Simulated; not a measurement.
Calculated with an electronic-structure code: GdSi, relaxation

Input:

```yaml
crystal:
  lattice:
    - [8.0054983, 0.0, 0.0]
    - [0.0, 3.87372538, 0.0]
    - [0.0, 0.0, 5.77644948]
  atoms:
    - { symbol: Gd, position: [0.1791, 0.25, 0.3857] }
    - { symbol: Gd, position: [0.3209, 0.75, 0.8857] }
    - { symbol: Gd, position: [0.6791, 0.25, 0.1143] }
    - { symbol: Gd, position: [0.8209, 0.75, 0.6143] }
    - { symbol: Si, position: [0.5371, 0.25, 0.6269] }
    - { symbol: Si, position: [0.9629, 0.75, 0.1269] }
    - { symbol: Si, position: [0.0371, 0.25, 0.8731] }
    - { symbol: Si, position: [0.4629, 0.75, 0.3731] }
kpoints:
  mp_grid: { grid: [3, 6, 4], shift: [0, 0, 0] }
magnetization:
  spin_polarized: true
scf:
  occupations: { method: fermi_dirac, width: 0.0388 }
  lower_state_search: "off"
hamiltonian:
  pseudopotentials: { kind: paw }
  xc: pbe
basis:
  ecutwfc: 420
  fft_grid_basis: typed
relax:
  max_steps: 80
  cell: { p_target: 20.0 }
  f_tol: 0.03
output:
  forces: true
  stress: true
  eigenvalues: true
  bader: true
  populations: true
  elf: true
  write_potential: true
  volumetric_format: npy
  dos:
    e_range: [-12, 8]
    de: 0.05
    projected: { site_lists: { Gd: [Gd], Si: [Si] } }
  write_density: true
checkpoint:
  read: saved_state
```

Run with:

```bash
dft run input.yaml --threads 2 --pin off --max-ram 4096MiB --backend cpu --events-out ev --progress --plain --runs-dir out
```

Origin of the cell: a database entry, scaled a little.

The saved state is a converged single point of the same cell, with its larger moments on Gd1 up, Gd2 up, Gd3 up, Gd4 up.

Steps («new basis» is an SCF on plane waves selected anew at the same cell):

```json
{"step": "1", "ΔH (meV/atom)": "0.0", "max force component (eV/Å)": "0.143", "P (GPa)": "-0.24", "volume (Å³)": "179.13", "SCF iterations": "8", "step was": "accepted"}
{"step": "2", "ΔH (meV/atom)": "-247.3", "max force component (eV/Å)": "0.374", "P (GPa)": "15.66", "volume (Å³)": "154.87", "SCF iterations": "9", "step was": "accepted"}
{"step": "3", "ΔH (meV/atom)": "-257.7", "max force component (eV/Å)": "0.183", "P (GPa)": "20.86", "volume (Å³)": "149.51", "SCF iterations": "10", "step was": "accepted"}
{"step": "4", "ΔH (meV/atom)": "-258.7", "max force component (eV/Å)": "0.044", "P (GPa)": "20.13", "volume (Å³)": "150.27", "SCF iterations": "6", "step was": "accepted"}
{"step": "5", "ΔH (meV/atom)": "-258.7", "max force component (eV/Å)": "0.005", "P (GPa)": "20.02", "volume (Å³)": "150.36", "SCF iterations": "7", "step was": "accepted"}
{"step": "6", "ΔH (meV/atom)": "-258.7", "max force component (eV/Å)": "0.008", "P (GPa)": "19.99", "volume (Å³)": "150.40", "SCF iterations": "6", "step was": "accepted"}
{"step": "7", "ΔH (meV/atom)": "-258.3", "max force component (eV/Å)": "0.008", "P (GPa)": "19.96", "volume (Å³)": "150.40", "SCF iterations": "7", "step was": "new basis"}
{"step": "8", "ΔH (meV/atom)": "-258.3", "max force component (eV/Å)": "0.001", "P (GPa)": "20.00", "volume (Å³)": "150.36", "SCF iterations": "6", "step was": "accepted"}
{"step": "9", "ΔH (meV/atom)": "-258.3", "max force component (eV/Å)": "0.001", "P (GPa)": "20.00", "volume (Å³)": "150.36", "SCF iterations": "5", "step was": "new basis"}
```

The starting structure.

Space group Pnma (No. 62); the run's cell has a = 8.005 Å, b = 3.874 Å, c = 5.776 Å, α = 90.00°, β = 90.00°, γ = 90.00°. Shortest distances: Si–Si 2.50 Å, Gd–Si 2.99 Å.

The relaxed structure.

Space group Pnma (No. 62); the run's cell has a = 7.503 Å, b = 3.685 Å, c = 5.439 Å, α = 90.00°, β = 90.00°, γ = 90.00°. Shortest distances: Si–Si 2.36 Å, Gd–Si 2.83 Å, Gd–Gd 3.46 Å.

```
CELL_PARAMETERS angstrom
7.50270 0.00000 0.00000
0.00000 3.68471 0.00000
0.00000 0.00000 5.43907
ATOMIC_POSITIONS crystal
Gd 0.17787 0.25000 0.38686
Gd 0.32213 0.75000 0.88686
Gd 0.67787 0.25000 0.11314
Gd 0.82213 0.75000 0.61314
Si 0.53613 0.25000 0.62562
Si 0.96387 0.75000 0.12562
Si 0.03613 0.25000 0.87438
Si 0.46387 0.75000 0.37438
```

* Enthalpy lowered by: 258.3 meV/atom
* Volume change: -16.06 %
* Final pressure: 20.00 GPa
* Relaxation steps listed: 9
* Site moments at the end (small spheres, which read low): Gd1 +7.0, Gd2 +7.0, Gd3 +7.0, Gd4 +7.0 μB
* Total moment: 29.45 μB

Caveats: f shells without a U or exact exchange are poorly placed; no spin-orbit coupling, though heavy elements are present; the magnetic state was chosen at the start cell and may not be the lowest after relaxing; the relaxation held the start's symmetry, so the end may be a saddle point.

Time: 4.5 min on 2 threads of Arm Neoverse V2, on a shared host, peak memory 0.82 GiB, from a saved density.
